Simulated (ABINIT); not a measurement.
Here is an ABINIT 10.8.3 (patched build) calculation.

The input run.abi:

```
# Pseudopotentials
pp_dirpath "./"
pseudos "Hg.upf, S.upf"

# Structure
acell 4.1377767515 4.1377767515 4.1377767515 Angstrom
rprim
     0.0000000000     0.7071067812     0.7071067812
     0.7071067812     0.0000000000     0.7071067812
     0.7071067812     0.7071067812     0.0000000000
ntypat 2
znucl 80 16
natom 2
typat 1 2
xred
     0.0000000000     0.0000000000     0.0000000000
     0.7500000000     0.7500000000     0.7500000000

# Plane-wave basis
ecut 26.0

# k points
kptopt 1
ngkpt 6 6 6
nshiftk 1
shiftk 0.0 0.0 0.0

# Exchange and correlation
ixc 7

# Bands and occupations
nband 17
occopt 3
tsmear 0.05 eV

# SCF cycle
nstep 100
tolvrs 1.0e-10

# Output
iomode 3
prtwf 0
prtden 0
prteig 0
prtebands 0
```

Potentials or basis: PseudoDojo NC SR LDA v0.4.1 standard.

Run with:

```sh
$ abinit run.abi > log 2>&1
```

(1) What does it give for the band gap on the k mesh?

## Answers

(1) none (metal or under the smearing width).

The LDA single point behind this (2 atoms in its input) took 16 s of wall time on one thread of Arm Neoverse V2. The host was shared with other jobs, which can slow a run.
